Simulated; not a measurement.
Geometry optimisation: input, command and trajectory.

```yaml
crystal:
  lattice:
    - [1.910194062, 1.1028510559, 6.4447756902]
    - [-1.910194062, 1.1028510559, 6.4447756902]
    - [0.0, -2.2057021118, 6.4447756902]
  atoms:
    - { symbol: In, position: [0.0, 0.0, 0.0] }
    - { symbol: Ag, position: [0.5, 0.5, 0.5] }
    - { symbol: S, position: [0.7449501662, 0.7449501662, 0.7449501662] }
    - { symbol: S, position: [0.2550498338, 0.2550498338, 0.2550498338] }
basis:
  ecutwfc: 420
kpoints:
  mp_grid: { grid: [12, 12, 12] }
hamiltonian:
  xc: pbe
  dispersion: d3bj
scf:
  occupations: { method: gaussian, width: 0.01 }
output:
  forces: true
  stress: true
  eigenvalues: true
relax:
  adjacent_minimum: "off"
  f_tol: 0.005
  max_steps: 50
  cell: { stress_tol: 0.05 }
```

```bash
dft run input.yaml --threads 1 --pin off --max-ram 2560MiB --backend cpu --events-out ev --progress --plain --runs-dir out
```

All numbers below come from an electronic-structure code, DFT PBE+D3(BJ), scalar-relativistic, plane waves, PAW.

Of 7 frames 6 are shown, positions in Å and forces in eV/Å; the SCF threshold varies from step to step. Steps run on the plane waves of an earlier cell, with a Pulay correction in the pressure. The basis is chosen afresh for the last frame, the zero of the energies, and at times for earlier ones too; energy and pressure step there, also at an unchanged geometry.

```xyz
4
Lattice="1.9102 1.1029 6.4448 -1.9102 1.1029 6.4448 0.0000 -2.2057 6.4448" Properties=species:S:1:pos:R:3:forces:R:3 pbc="T T T" step=1 free_energy_over_end_meV_per_atom=8.80 pressure_GPa=-3.04
In    0.0000    0.0000    0.0000    0.0000    0.0000    0.0000
Ag    0.0000    0.0000    9.6672    0.0000    0.0000    0.0000
S     0.0000    0.0000   14.4031    0.0000    0.0000    0.0028
S     0.0000    0.0000    4.9312    0.0000    0.0000   -0.0028
4
Lattice="1.8678 1.0784 6.3179 -1.8678 1.0784 6.3179 0.0000 -2.1568 6.3179" Properties=species:S:1:pos:R:3:forces:R:3 pbc="T T T" step=2 free_energy_over_end_meV_per_atom=1.98 pressure_GPa=1.82
In    0.0000    0.0000    0.0000    0.0000    0.0000    0.0000
Ag    0.0000    0.0000    9.4768    0.0000    0.0000    0.0000
S     0.0000    0.0000   14.1398    0.0000    0.0000    0.0649
S     0.0000    0.0000    4.8138    0.0000    0.0000   -0.0649
4
Lattice="1.8857 1.0887 6.3395 -1.8857 1.0887 6.3395 0.0000 -2.1774 6.3395" Properties=species:S:1:pos:R:3:forces:R:3 pbc="T T T" step=3 free_energy_over_end_meV_per_atom=-0.22 pressure_GPa=-0.13
In    0.0000    0.0000    0.0000    0.0000    0.0000    0.0000
Ag    0.0000    0.0000    9.5093    0.0000    0.0000    0.0000
S     0.0000    0.0000   14.1864    0.0000    0.0000    0.0150
S     0.0000    0.0000    4.8322    0.0000    0.0000   -0.0150
4
Lattice="1.8855 1.0886 6.3293 -1.8855 1.0886 6.3293 0.0000 -2.1771 6.3293" Properties=species:S:1:pos:R:3:forces:R:3 pbc="T T T" step=4 free_energy_over_end_meV_per_atom=-0.27 pressure_GPa=-0.01
In    0.0000    0.0000    0.0000    0.0000    0.0000    0.0000
Ag    0.0000    0.0000    9.4939    0.0000    0.0000    0.0000
S     0.0000    0.0000   14.1659    0.0000    0.0000    0.0049
S     0.0000    0.0000    4.8219    0.0000    0.0000   -0.0049
4
Lattice="1.8855 1.0886 6.3293 -1.8855 1.0886 6.3293 0.0000 -2.1771 6.3293" Properties=species:S:1:pos:R:3:forces:R:3 pbc="T T T" step=5 free_energy_over_end_meV_per_atom=0.00 pressure_GPa=0.00
In    0.0000    0.0000    0.0000    0.0000    0.0000    0.0000
Ag    0.0000    0.0000    9.4939    0.0000    0.0000    0.0000
S     0.0000    0.0000   14.1659    0.0000    0.0000    0.0051
S     0.0000    0.0000    4.8219    0.0000    0.0000   -0.0051
4
Lattice="1.8855 1.0886 6.3293 -1.8855 1.0886 6.3293 0.0000 -2.1771 6.3293" Properties=species:S:1:pos:R:3:forces:R:3 pbc="T T T" step=7 free_energy_over_end_meV_per_atom=0.00 pressure_GPa=-0.02
In    0.0000    0.0000    0.0000    0.0000    0.0000    0.0000
Ag    0.0000    0.0000    9.4939    0.0000    0.0000    0.0000
S     0.0000    0.0000   14.1666    0.0000    0.0000   -0.0015
S     0.0000    0.0000    4.8211    0.0000    0.0000    0.0015
```

The PBE+D3(BJ) cell relaxation behind this (4 atoms in its input) took 72 s of wall time on one thread (processor not recorded). The program was a development build.
